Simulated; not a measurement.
# TaP: the cost of one run

Method: DFT PBE, scalar-relativistic, plane waves, PAW.

## 1. The starting structure

The structure is tetragonal, space group I4_1md (No. 109). Conventional cell: a = 3.325 Å, b = 3.325 Å, c = 11.401 Å, α = 90.00°, β = 90.00°, γ = 90.00°. Around P (site symmetry 2mm) lie 6 Ta at 2.53 to 2.54 Å. Ta (site symmetry 2mm) is surrounded by 6 P at 2.53 to 2.54 Å.

Coordinates:

```cif
data_structure
_symmetry_space_group_name_H-M 'I4_1md'
_symmetry_Int_Tables_number 109
_cell_length_a 3.3250
_cell_length_b 3.3250
_cell_length_c 11.4014
_cell_angle_alpha 90.000
_cell_angle_beta 90.000
_cell_angle_gamma 90.000
_cell_volume 126.05
loop_
_atom_site_label
_atom_site_type_symbol
_atom_site_symmetry_multiplicity
_atom_site_Wyckoff_symbol
_atom_site_fract_x
_atom_site_fract_y
_atom_site_fract_z
_atom_site_occupancy
P1 P 4 a 0.00000 0.50000 0.16642 1
Ta1 Ta 4 a 0.50000 0.00000 0.24958 1
```

The structure comes from the Materials Project (structure only).

(A quick probe on a coarse mesh, which set the mesh and smearing, is not shown.)

## 3. Relaxing cell and atoms

Contents of input.yaml:

```yaml
crystal:
  lattice:
    - [-1.662499313, 1.662499313, 5.700695536]
    - [1.662499313, -1.662499313, 5.700695536]
    - [1.662499313, 1.662499313, -5.700695536]
  atoms:
    - { symbol: P, position: [0.91641757, 0.41641757, 0.5] }
    - { symbol: P, position: [0.16641757, 0.16641757, 0.0] }
    - { symbol: Ta, position: [0.49958442, 0.99958442, 0.5] }
    - { symbol: Ta, position: [0.74958442, 0.74958442, 0.0] }
basis:
  ecutwfc: 420
kpoints:
  mp_grid: { grid: [18, 18, 18] }
hamiltonian:
  xc: pbe
scf:
  occupations: { method: gaussian, width: 0.1 }
output:
  forces: true
  stress: true
  eigenvalues: true
relax:
  adjacent_minimum: "off"
  f_tol: 0.005
  max_steps: 80
  cell: { stress_tol: 0.05 }
```

Started as:

```sh
> dft run input.yaml --threads 2 --pin off --max-ram 5632MiB --backend cpu --events-out ev --progress --plain --runs-dir out
```

What time and memory should one allow on 2 threads of Arm Neoverse V1, shared host?

About 3 min, with a peak of 0.9 GiB.
